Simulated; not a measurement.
**Relaxing TaS2**

These are results of an electronic-structure code, DFT PBEsol, scalar-relativistic, plane waves, PAW, not measurements. Run with 420 eV cutoff, 18×18×18 k-mesh, Gaussian smearing of 0.10 eV, no spin polarisation.

What was changed in MoS2: Mo → Ta on all its sites, cell and atoms relaxed.

A cell with an odd number of electrons and no spin polarisation is a metal by construction and may be lower with spin. Spin–orbit coupling is left out, which can shift energies with elements as heavy as these.

Command:

```bash
dft run input.yaml --threads 1 --pin off --max-ram 2560MiB --backend cpu --events-out ev --progress --plain --runs-dir out
```

Input:

```yaml
crystal:
  lattice:
    - [1.6171917704, 0.933686104, 6.4676558097]
    - [-1.6171917704, 0.933686104, 6.4676558097]
    - [0.0, -1.867372208, 6.4676558097]
  atoms:
    - { symbol: Ta, position: [0.9997682907, 0.9997682907, 0.9997682907] }
    - { symbol: S, position: [0.4157504918, 0.4157504918, 0.4157504918] }
    - { symbol: S, position: [0.2504822176, 0.2504822176, 0.2504822176] }
basis:
  ecutwfc: 420
kpoints:
  mp_grid: { grid: [18, 18, 18] }
hamiltonian:
  xc: pbesol
scf:
  occupations: { method: gaussian, width: 0.1 }
output:
  forces: true
  stress: true
  eigenvalues: true
relax:
  adjacent_minimum: "off"
  f_tol: 0.01
  max_steps: 60
  cell: { stress_tol: 0.1 }
```

F is the free energy. Steps run on the plane waves of an earlier cell, but the last one, and at times one on the way, on a freshly chosen basis, so a repeated geometry can differ a little in energy.

At step 2 the energy rises: a step can overshoot before the optimiser corrects it.

Steps:

```csv
step,F − F(1) (eV),largest force component (eV/Å),V (Å³/atom),P (GPa)
1,0.0000,0.418,19.532,0.98
2,0.0628,0.782,21.015,-1.35
3,-0.0474,0.021,19.858,-0.56
4,-0.0497,0.037,19.578,-0.08
5,-0.0508,0.033,19.124,0.24
6,-0.0510,0.003,19.234,0.00
7,-0.0510,0.003,19.234,0.00
```

Relaxed structure:

```
CELL_PARAMETERS angstrom
1.64684 0.95080 6.14177
-1.64684 0.95080 6.14177
0.00000 -1.90160 6.14177
ATOMIC_POSITIONS crystal
Ta 0.99972 0.99972 0.99972
S 0.41777 0.41777 0.41777
S 0.24851 0.24851 0.24851
```

The structure is trigonal, space group R3m (No. 160). The conventional cell has a = 3.294 Å, b = 3.294 Å, c = 18.425 Å, α = 90.00°, β = 90.00°, γ = 120.00°. Ta (site symmetry 3m) has 6 S at 2.46 Å as nearest neighbours. S (site symmetry 3m) has 3 Ta at 2.46 Å as nearest neighbours. S (site symmetry 3m) has 3 Ta at 2.46 Å as nearest neighbours.

The run converged. Time: 6.1 min on 1 thread of Oxide Virtual Turin-like Processor (Zen 5), with other jobs on the host, peak memory 0.92 GiB.